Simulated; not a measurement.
# EuCd2Sb2 (P-3m1): a series of runs

The runs below take EuCd2Sb2 through relaxation of cell and atoms, with RPBE+D3(BJ), RPBE+D4, revPBE+D3(BJ).

Program: an electronic-structure code. These are calculated values, not measurements. Logs are shortened: lines on timing, memory, paths and dates and some standing lists are left out, and cuts for length are marked.

## (1) Starting point

The structure is trigonal, space group P-3m1 (No. 164). The conventional cell has a = 4.744 Å, b = 4.744 Å, c = 7.705 Å, α = 90.00°, β = 90.00°, γ = 120.00°. Around Eu (site symmetry -3m) lie 6 Sb at 3.33 Å. Around Sb (site symmetry 3m) lie 4 Cd at 2.89 to 3.00 Å. Around Cd (site symmetry 3m) lie 4 Sb at 2.89 to 3.00 Å.

The cell is a database's computed one.

## (2) Relaxation of cell and atoms, RPBE+D3(BJ), collinear spin, ferromagnetic start

Contents of input.yaml:

```yaml
crystal:
  lattice:
    - [4.7439215846, 0.0, 0.0]
    - [-2.3719607923, 4.1083566058, 0.0]
    - [0.0, 0.0, 7.70451817]
  atoms:
    - { symbol: Eu, position: [0.0, 0.0, 0.0], spin: 7.0 }
    - { symbol: Sb, position: [0.3333333333, 0.6666666667, 0.24558791] }
    - { symbol: Sb, position: [0.6666666667, 0.3333333333, 0.75441209] }
    - { symbol: Cd, position: [0.3333333333, 0.6666666667, 0.63469581] }
    - { symbol: Cd, position: [0.6666666667, 0.3333333333, 0.36530419] }
hamiltonian:
  xc: rpbe
  pseudopotentials: { kind: paw }
  dispersion: d3bj
magnetization:
  spin_polarized: true
kpoints:
  mp_grid: { grid: [7, 7, 4] }
scf:
  occupations: { method: fermi_dirac, width: 0.05 }
output:
  forces: true
  stress: true
  eigenvalues: true
relax:
  f_tol: 0.01
  max_steps: 40
  cell: { stress_tol: 0.05 }
```

Potentials or basis: built-in PAW.

Run with:

```
> dft run input.yaml --threads 2 --pin off --max-ram 5632MiB --backend cpu --events-out ev --progress --plain --runs-dir out
```

Standard output:

```text
Warning: RAYON_NUM_THREADS=2 ignored (pool sized by the plan → 2); use --threads N
Engine: dft, aarch64-unknown-linux-gnu
Pseudopotentials: kind: paw
Pseudopotential: Eu, paw, valence charge 17, recommended cutoff 420 eV (normal), Eu.paw
Pseudopotential: Sb, paw, valence charge 15, recommended cutoff 420 eV (normal), Sb.paw
Pseudopotential: Cd, paw, valence charge 20, recommended cutoff 420 eV (normal), Cd.paw
Functional definition: RPBE
  parameter kappa = 0.804
  parameter beta = 0.06672455060314922
  exchange = rpbe_x(kappa = kappa, mu = beta*pi^2/3)
  correlation = pbe_c(beta = beta)
Crystal: 5 atoms, lattice volume = 150.159 Å³
Basis set: ecut = 420 eV, 2875 PW (Γ), exchange–correlation on 64×64×108 points (8 copies of the dense FFT grid, shifted against one another)
Bands: 57, of which v1, the nominal top of the filled ones, is band 44 counted from 1 (43 counted from 0)
Symmetry: 12 space group operations
Space group: P-3m1 (ITA 164), of the structure as read, at distance tolerance 5.3e-5 Å
Magnetic group: BNS 164.85 (UNI 1315), of the structure as read, at distance tolerance 5.3e-5 Å
k-points: 28 of 196
Non-local potential: Eu, projectors of the file, l = 0: 3, l = 1: 2, l = 2: 2, l = 3: 3
Non-local potential: Sb, projectors of the file, l = 0: 2, l = 1: 2, l = 2: 2, l = 3: 2
Non-local potential: Cd, projectors of the file, l = 0: 3, l = 1: 2, l = 2: 2, l = 3: 1
PAW form: soft (Blöchl's): semilocal exchange-correlation on the pseudo side does not see the compensation charge
PAW frozen core: Eu, regenerated for the run's functional, and the local potential with it (the file was generated under x = pbe(κ = 0.804, μ = 0.2195149727645171), c = pbe(β = 0.06672455060314922))
PAW frozen core: Sb, regenerated for the run's functional, and the local potential with it (the file was generated under x = pbe(κ = 0.804, μ = 0.2195149727645171), c = pbe(β = 0.06672455060314922))
PAW frozen core: Cd, regenerated for the run's functional, and the local potential with it (the file was generated under x = pbe(κ = 0.804, μ = 0.2195149727645171), c = pbe(β = 0.06672455060314922))
PAW one-centre angular grid: Eu, 590 points (default); XC on 64 Gauss nodes
PAW one-centre angular grid: Sb, 590 points (default); XC on 64 Gauss nodes
PAW one-centre angular grid: Cd, 590 points (default); XC on 64 Gauss nodes
Initial density: superposition of atomic densities (chi_scale 0.1, normalization cell)
Starting moments: Σ|m| = 7 μB on 1 of 5 sites
Initial wavefunctions: pseudopotential atomic-orbital guess
Functional: x = rpbe, c = pbe(β = 0.06672455060314922)
SCF iter   1: F=—  HF=-38300.849732 eV  |F-HF|=—  |Δ(HF+E_count)|=         —  Δρ=3.18e-2 (↑3.18e-2 ↓1.72e-2)  dr2=4.46e0  dr2_m=5.17e-1  M=6.976 μB ∫|m|=7.163 μB  β_m=0.30  ethr=3.10e-3  ⟨swp⟩=6.6  Hψ=11424  notcnv=0  defer=3
Mixer restart at iter 1: flushing history
preconditioner: auto → Kerker (q_TF=auto, 2.491 Å⁻¹)  [metal: Δε(μ)=0.012 eV  Ē_g=9.581 eV  σ=0.050 eV  W_gap=0.06  n_scr=36 (ndim 8)  ℏωp=20.6 eV  f_vac=0.035  D(μ)=4.51/eV (n_scr^D=34)]
spin=Collinear: Kerker preconditioning applied to the charge; magnetization (m = ρ↑ − ρ↓) channel mixes plain (no charge-response kernel on spin).
SCF iter   2: F=—  HF=-38301.022677 eV  |F-HF|=—  |Δ(HF+E_count)|=   1.73e-1  Δρ=2.08e-2 (↑2.08e-2 ↓1.26e-2)  dr2=2.62e0  dr2_m=2.17e-1  M=6.960 μB ∫|m|=7.144 μB  β_m=0.54  ethr=3.10e-3  ⟨swp⟩=2.7  Hψ=4777  notcnv=0  defer=190
SCF iter   3: F=—  HF=-38301.317064 eV  |F-HF|=—  |Δ(HF+E_count)|=   2.94e-1  Δρ=1.25e-2 (↑1.25e-2 ↓4.53e-3)  dr2=7.83e-1  dr2_m=5.06e-2  M=6.963 μB ∫|m|=7.175 μB  β_m=0.57  ethr=3.01e-3  ⟨swp⟩=2.8  Hψ=4215  notcnv=0  defer=194
SCF iter   4: F=—  HF=-38301.514592 eV  |F-HF|=—  |Δ(HF+E_count)|=   1.98e-1  Δρ=2.96e-3 (↑2.71e-3 ↓2.96e-3)  dr2=1.04e-1  dr2_m=2.97e-3  M=6.966 μB ∫|m|=7.189 μB  β_m=0.76  ethr=9.00e-4  ⟨swp⟩=3.3  Hψ=6248  notcnv=0  defer=331
SCF iter   5: F=—  HF=-38301.513476 eV  |F-HF|=—  |Δ(HF+E_count)|=   1.12e-3  Δρ=1.28e-3 (↑1.28e-3 ↓1.17e-3)  dr2=3.11e-2  dr2_m=6.23e-5  M=6.967 μB ∫|m|=7.175 μB  β_m=0.86  ethr=1.19e-4  ⟨swp⟩=3.2  Hψ=5408  notcnv=0  defer=332
SCF iter   6: F=—  HF=-38301.509966 eV  |F-HF|=—  |Δ(HF+E_count)|=   3.51e-3  Δρ=9.92e-4 (↑9.92e-4 ↓6.11e-4)  dr2=5.37e-3  dr2_m=1.68e-4  M=6.965 μB ∫|m|=7.151 μB  β_m=0.93  ethr=3.58e-5  ⟨swp⟩=2.8  Hψ=5687  notcnv=0  defer=332
[... 172 lines left out ...]
SCF iter   8: F=-38303.613402 eV  HF=-38303.613402 eV  |F-HF|=4.37e-11  |Δ(HF+E_count)|=  7.28e-12  Δρ=1.97e-7 (↑1.97e-7 ↓1.26e-8)  dr2=4.25e-11  dr2_m=9.57e-12  M=6.951 μB ∫|m|=7.129 μB  ethr=1.00e-12  ⟨swp⟩=3.2  Hψ=10129  notcnv=0
SCF 11 converged in 8 iterations: F = -38303.613402 eV  dr2 = 4.25e-11
relax step  11: F+E_penalty+E_count = -38303.61340159 eV  Δ(F+E_penalty+E_count) = +3.908e-5 eV  max|allowed force component| = 2.571e-4 eV/Å  Δτ_max = 0.0000 Å  P = +0.003 GPa  Ω = 111.806 Å³  stress off target by 4.28e-3 GPa  SCF on the basis re-selected at this cell (its energy is not comparable with the rows above)  (8 SCF iters)
basis re-selected at this cell: Δ(F+E_penalty+E_count) = +3.908e-5 eV, ΔP = +0.000 GPa vs the last step (what re-selecting the basis moved, of the pressure what is left beyond the Pulay correction that the steps carried, after the strain that the cell walked since its last selection, with what the two solves' SCF thresholds leave and, on support functions, any second-order correction that the steps lacked; it is no measure of the basis error at this ecutwfc). This SCF's stress stands 4.28e-3 GPa from its target on what of the cell is left free (relax.cell.stress_tol is 5.00e-2 GPa) and its largest allowed force component is 2.57e-4 eV/Å (relax.f_tol is 1.00e-2 eV/Å): within both
SCF converged after 8 iterations
Magnetization: 6.9507 μB (46.9753 up, 40.0247 down)
Absolute magnetization: 7.1380 μB (∫|ρ↑−ρ↓|, with the PAW one-centre terms)
Spin contamination: 0.0549 ħ² per cell (⟨S²⟩ above its minimum at these occupations)
Per-site moments (μB) at R_I (Å): [(6.692873155158599, 1.214589838069002), (-0.023263384244799214, 1.1205598744158334), (-0.023263384244799342, 1.1205598744158334), (0.007087025866590353, 1.1205598744158334), (0.007087025866590684, 1.1205598744158334)]
Free energy (F): -38303.613402 eV
Harris-Foulkes:  -38303.613402 eV  (|F-HF|=4.37e-11)
Internal energy: -38303.602623 eV  (E = F + TS)
E sigma→0 (E₀):  -38303.608012 eV
Entropy (-TS):   -0.010778 eV (-2.156 meV/atom)
Fermi energy:    15.733330 eV
--- Per-component energies (eV) ---
  E_band       = -895.249142
  E_kinetic    = 1802.741154
  E_local      = -10758.941303  (includes V_loc(G=0)·N_el)
  E_nonlocal   = 1251.479910
  E_hartree    = 4974.771939
  E_xc         = -822.206545
  E_vxc        = -856.609557  (∫ρ·V_xc dr)
  E_paw        = -23745.167447  (= ΣΔE_a)
  E_vpaw       = -2283.463449  (= ΣTr[D̂ρ^β])
  E_aug_tail   = 0.000026  (compensation charges beyond the density's cutoff)
  E_ewald      = -10991.114286
  E_disp       = -14.793395  (pairwise vdW)
  E_core_change = -0.372677  (= ΣΔE_core)
  E_smearing   = -0.010778  (= −TS)
  E_closure    = -0.000000  (closes the sum)
  Σ components = -38303.613402   (vs F -38303.613402, Δ=0.00e0)
--- Forces (eV/Å), atoms counted from 1 ---
  atom   1  Eu    -0.00000000    -0.00000000     0.00000000
  atom   2  Sb    -0.00000000    -0.00000000    -0.00025706
  atom   3  Sb     0.00000000     0.00000000     0.00025706
  atom   4  Cd    -0.00000000    -0.00000000     0.00001254
  atom   5  Cd     0.00000000     0.00000000    -0.00001254
  max |Σ_I F_I| component: 9.25e-18 eV/Å
--- Stress (GPa, compression-positive) ---
        0.004282       0.000000      -0.000000
        0.000000       0.004282       0.000000
       -0.000000       0.000000       0.001168
  P = ⅓ Tr σ = 0.0032 GPa (0.032 kbar)
--- Band table (eV; the first three rows and the last of 56) ---
  k-point 0 ↑: bands = ["-88.1142", "-88.1136", "-49.1812", "-49.1812", "-49.1772", "-49.1772", "-49.1614", "-49.1565", "-25.7838", "-13.6542", "-13.6542", "-13.6429", "-13.6429", "-13.6186", "-13.6121", "-13.6072", "-13.6072", "-13.5921", "-13.5921", "-4.7484", "-4.6822", "-4.6822", "3.4542", "4.5279", "5.5783", "5.5783", "5.5977", "5.5977", "5.8686", "5.8686", "5.9982", "6.1945", "6.1945", "7.2613", "9.4202", "12.4704", "12.4704", "13.9181", "14.5668", "14.5668", "15.1322", "15.1586", "15.1627", "15.1627", "15.7680", "16.2596", "16.2596", "16.4117", "16.4117", "16.5825", "16.9407", "17.4951", "18.6997", "18.6997", "18.9699", "18.9699", "21.4949"]
[... 3 lines left out ...]
--- Relaxed structure (9 steps of the walk, 9 accepted, 2 SCFs on fresh bases) ---
  F+E_penalty+E_count = -38303.61340159 eV   max|allowed force component| = 2.571e-4 eV/Å   (the final SCF, on the basis selected at the relaxed cell)
  cell:  # Å, volume = 111.8065 Å³
    - [4.493362435474535, 4.583842426710686e-33, -1.3554320639461745e-16]
    - [-2.2466812177372675, 3.891366017531664, 6.777160319730873e-17]
    - [-2.2013329644415108e-16, -7.461984606100194e-33, 6.394305085438601]
  atoms:
    - { symbol: Eu, position: [-1.8041880534302756e-35, 1.479598041312213e-34, -7.655325989478645e-19] }
    - { symbol: Sb, position: [0.33333333333333337, 0.6666666666666667, 0.21781051918724695] }
    - { symbol: Sb, position: [0.6666666666666667, 0.33333333333333337, 0.7821894808127531] }
    - { symbol: Cd, position: [0.3333333333333334, 0.6666666666666667, 0.6561706732398588] }
    - { symbol: Cd, position: [0.6666666666666667, 0.33333333333333337, 0.343829326760141] }
```

Run time: 6.4 min. Hardware: 2 threads of Arm Neoverse N1, shared host; peak memory 0.7 GiB.

What came out:

| Item | Value |
| --- | --- |
| Free energy | -38303.6134 eV |
| Relaxed volume | 22.36 Å³/atom |
| Relaxed cell | a = 4.493 Å, b = 4.493 Å, c = 6.394 Å, α = 90.00°, β = 90.00°, γ = 120.00° |
| Space group after relaxing (to 0.05 Å) | P-3m1 (No. 164) |
| Energy gained by relaxing | 418.4 meV/atom |
| Ionic steps | 11 |
| Pressure after relaxing | 0.0 GPa |
| Band gap on the k mesh | none (metal or under the smearing width) |
| Net moment | 6.95 μB per cell |
| Absolute moment | 7.14 μB per cell |
| Site moments | Eu +6.69; Sb -0.02; Cd +0.01 μB |

Step by step:
| step | energy change (eV) | largest force (eV/Å) | volume (Å³) |
| --- | --- | --- | --- |
| 1 | 0.0000 | 0.1342 | 150.16 |
| 2 | -1.3365 | 0.5364 | 130.98 |
| 3 | -1.9689 | 0.1457 | 116.52 |
| 4 | -2.0744 | 0.2466 | 111.02 |
| 5 | -2.0980 | 0.1647 | 111.49 |
| 6 | -2.1016 | 0.0330 | 111.81 |
| 7 | -2.1021 | 0.0091 | 111.84 |
| 8 | -2.1021 | 0.0024 | 111.88 |
| 9 | -2.0922 | 0.0023 | 111.88 |
| 10 | -2.0923 | 0.0003 | 111.81 |
| 11 | -2.0922 | 0.0003 | 111.81 |

Final structure:
```
Eu Sb Cd
1.0
     4.49336    0.00000    0.00000
    -2.24668    3.89137    0.00000
     0.00000    0.00000    6.39431
Eu Sb Cd
1 2 2
Cartesian
  0.0000 0.0000 0.0000
  0.0000 2.5942 1.3927
  2.2467 1.2971 5.0016
  0.0000 2.5942 4.1958
  2.2467 1.2971 2.1985
```

Levels at points of the mesh, in eV from the Fermi level:
Spin up:
```tsv
k point	band 44	band 45	band 46	band 47	band 48	band 49	band 50	band 51
(0.00, 0.00, 0.00)	-0.57	0.03	0.53	0.53	0.68	0.68	0.85	1.21
(0.00, 0.00, -0.50)	-0.57	-0.34	-0.12	-0.05	-0.05	0.61	0.61	1.06
```
Spin down:
```tsv
k point	band 37	band 38	band 39	band 40	band 41	band 42	band 43	band 44
(0.00, 0.00, 0.00)	-3.07	-1.34	-0.29	-0.29	0.63	1.27	1.27	1.45
(0.00, 0.00, -0.50)	-2.61	-2.45	-1.31	-1.31	0.05	0.67	1.17	1.17
```

Caveat: the electronic state changed during the relaxation; the volume moved by over 15 %; the plane-wave basis is chosen anew once the cell has moved, so the energies of steps on either side of that aren't comparable; spin-orbit coupling is left out, which moves the levels of the heavy elements; a cell with one magnetic atom can't hold antiferromagnetic order, which such compounds often take; without U or exact exchange the f levels are misplaced, which can close gaps and shift moments and volumes; pairwise dispersion overbinds metals, which lowers pressure and volume; the PAW data sets come from PBE, with cores solved anew for the run's functional, which leaves a small shift of forces and pressure.

## (3) Relaxation of cell and atoms, RPBE+D4, collinear spin, ferromagnetic start

input.yaml, as its differences from that of step 2:

```diff
@@ -14,3 +14,3 @@
   pseudopotentials: { kind: paw }
-  dispersion: d3bj
+  dispersion: d4
 magnetization:
```

Potentials or basis: built-in PAW.

Run with:

```
> dft run input.yaml --threads 2 --pin off --max-ram 5632MiB --backend cpu --events-out ev --progress --plain --runs-dir out
```

It took 3.2 min on 2 threads of Arm Neoverse N1, shared host; peak memory 0.7 GiB.

The run converged. Its results:

```
Free energy                            : -38294.9498 eV
Relaxed volume                         : 28.92 Å³/atom
Relaxed cell                           : a = 4.726 Å, b = 4.726 Å, c = 7.475 Å, α = 90.00°, β = 90.00°, γ = 120.00°
Space group after relaxing (to 0.05 Å) : P-3m1 (No. 164)
Energy gained by relaxing              : 7.6 meV/atom
Ionic steps                            : 5
Pressure after relaxing                : 0.0 GPa
Largest force after relaxing           : 0.005 eV/Å
Band gap on the k mesh                 : none (metal or under the smearing width)
Net moment                             : 6.97 μB per cell
Absolute moment                        : 7.14 μB per cell
Site moments                           : Eu +6.84; Sb -0.02; Cd +0.00 μB
```

Forces on the atoms (eV/Å):
```
Eu   0.000  0.000  0.000
Sb   0.000  0.000  0.001
Sb   0.000  0.000 -0.001
Cd   0.000  0.000  0.005
Cd   0.000  0.000 -0.005
```

Step by step:
| step | energy change (eV) | largest force (eV/Å) | volume (Å³) |
| --- | --- | --- | --- |
| 1 | 0.0000 | 0.1529 | 150.16 |
| 2 | -0.0381 | 0.0586 | 144.43 |
| 3 | -0.0391 | 0.0587 | 144.25 |
| 4 | -0.0399 | 0.0047 | 144.59 |
| 5 | -0.0379 | 0.0047 | 144.59 |

Final structure:
```yaml
crystal:
  lattice:
    - [4.72605, 0.00000, 0.00000]
    - [-2.36302, 4.09288, 0.00000]
    - [0.00000, 0.00000, 7.47498]
  atoms:
    - { symbol: Eu, position: [0.00000, 0.00000, 0.00000] }
    - { symbol: Sb, position: [0.33333, 0.66667, 0.23761] }
    - { symbol: Sb, position: [0.66667, 0.33333, 0.76239] }
    - { symbol: Cd, position: [0.33333, 0.66667, 0.63418] }
    - { symbol: Cd, position: [0.66667, 0.33333, 0.36582] }
```

Levels at points of the mesh, in eV from the Fermi level:
Spin up:
```csv
k point,band 44,band 45,band 46,band 47,band 48,band 49,band 50,band 51
"(0.00, 0.00, 0.00)",-0.32,-0.05,0.23,0.23,0.34,0.38,1.25,1.31
"(0.00, 0.00, -0.50)",-0.32,-0.29,-0.28,-0.08,-0.08,1.13,1.34,1.34
```
Spin down:
| k point | band 38 | band 39 | band 40 | band 41 | band 42 | band 43 |
| --- | --- | --- | --- | --- | --- | --- |
| (0.00, 0.00, 0.00) | -0.77 | -0.41 | -0.41 | 0.09 | 0.50 | 1.78 |
| (0.00, 0.00, -0.50) | -1.53 | -1.11 | -1.11 | -0.21 | 1.08 | 1.87 |

Caveat: the plane-wave basis is chosen anew once the cell has moved, so the energies of steps on either side of that aren't comparable; spin-orbit coupling is left out, which moves the levels of the heavy elements; a cell with one magnetic atom can't hold antiferromagnetic order, which such compounds often take; without U or exact exchange the f levels are misplaced, which can close gaps and shift moments and volumes; pairwise dispersion overbinds metals, which lowers pressure and volume; the PAW data sets come from PBE, with cores solved anew for the run's functional, which leaves a small shift of forces and pressure.

## (4) Relaxation of cell and atoms, revPBE+D3(BJ), collinear spin, ferromagnetic start

input.yaml, as its differences from that of step 3:

```diff
@@ -12,5 +12,5 @@
 hamiltonian:
-  xc: rpbe
+  xc: revpbe
   pseudopotentials: { kind: paw }
-  dispersion: d4
+  dispersion: d3bj
 magnetization:
```

Run with:

```
> dft run input.yaml --threads 2 --pin off --max-ram 5632MiB --backend cpu --events-out ev --progress --plain --runs-dir out
```

Wall time 3.7 min (2 threads of Arm Neoverse N1, shared host); peak memory 0.7 GiB.

The run converged. Its results:

```
Free energy                            : -38282.4040 eV
Relaxed volume                         : 28.25 Å³/atom
Relaxed cell                           : a = 4.691 Å, b = 4.691 Å, c = 7.414 Å, α = 90.00°, β = 90.00°, γ = 120.00°
Space group after relaxing (to 0.05 Å) : P-3m1 (No. 164)
Energy gained by relaxing              : 15.7 meV/atom
Ionic steps                            : 6
Pressure after relaxing                : 0.0 GPa
Band gap on the k mesh                 : none (metal or under the smearing width)
Net moment                             : 6.97 μB per cell
Absolute moment                        : 7.14 μB per cell
Site moments                           : Eu +6.83; Sb -0.02; Cd +0.00 μB
```

Step by step:
| step | energy change (eV) | largest force (eV/Å) | volume (Å³) |
| --- | --- | --- | --- |
| 1 | 0.0000 | 0.1369 | 150.16 |
| 2 | -0.0788 | 0.0502 | 140.33 |
| 3 | -0.0816 | 0.0246 | 141.34 |
| 4 | -0.0818 | 0.0118 | 141.37 |
| 5 | -0.0818 | 0.0009 | 141.27 |
| 6 | -0.0787 | 0.0009 | 141.27 |

Final structure:
```
CELL_PARAMETERS angstrom
4.69086 0.00000 0.00000
-2.34543 4.06240 0.00000
0.00000 0.00000 7.41351
ATOMIC_POSITIONS crystal
Eu 0.00000 0.00000 0.00000
Sb 0.33333 0.66667 0.23727
Sb 0.66667 0.33333 0.76273
Cd 0.33333 0.66667 0.63509
Cd 0.66667 0.33333 0.36491
```

Levels at points of the mesh, in eV from the Fermi level:
Spin up:
```csv
k point,band 44,band 45,band 46,band 47,band 48,band 49,band 50,band 51
"(0.00, 0.00, 0.00)",-0.32,-0.02,0.26,0.26,0.37,0.46,1.21,1.27
"(0.00, 0.00, -0.50)",-0.32,-0.29,-0.25,-0.07,-0.07,1.15,1.29,1.29
```
Spin down:
```
            k point  band 38  band 39  band 40  band 41  band 42  band 43
 (0.00, 0.00, 0.00)    -0.77    -0.40    -0.40     0.14     0.57     1.75
(0.00, 0.00, -0.50)    -1.57    -1.12    -1.12    -0.17     1.07     1.83
```

Caveat: the plane-wave basis is chosen anew once the cell has moved, so the energies of steps on either side of that aren't comparable; spin-orbit coupling is left out, which moves the levels of the heavy elements; a cell with one magnetic atom can't hold antiferromagnetic order, which such compounds often take; without U or exact exchange the f levels are misplaced, which can close gaps and shift moments and volumes; pairwise dispersion overbinds metals, which lowers pressure and volume; the PAW data sets come from PBE, with cores solved anew for the run's functional, which leaves a small shift of forces and pressure. The state reached can hang on the start; a lower one may exist.

## (5) Summary

| level | gap on the mesh (eV) | pressure (GPa) | moment (μB) | relaxed volume (Å³/atom) |
| --- | --- | --- | --- | --- |
| RPBE+D3(BJ) | none | 0.0 | 6.95 | 22.36 |
| RPBE+D4 | none | 0.0 | 6.97 | 28.92 |
| revPBE+D3(BJ) | none | 0.0 | 6.97 | 28.25 |

Alike in all rows: task relaxation of cell and atoms; potentials or basis built-in PAW; spin collinear, ferromagnetic start; cell relaxed; k mesh 7 × 7 × 4; cutoff (eV) 420; smearing fermi-dirac 0.05 eV.

Caveats: the plane-wave basis is chosen anew once the cell has moved, so the energies of steps on either side of that aren't comparable; spin-orbit coupling is left out, which moves the levels of the heavy elements; a cell with one magnetic atom can't hold antiferromagnetic order, which such compounds often take; without U or exact exchange the f levels are misplaced, which can close gaps and shift moments and volumes; pairwise dispersion overbinds metals, which lowers pressure and volume; the PAW data sets come from PBE, with cores solved anew for the run's functional, which leaves a small shift of forces and pressure; the electronic state changed during the relaxation (some runs).

Total energies depend on the potentials used, so only differences within one code and one set of settings carry meaning.
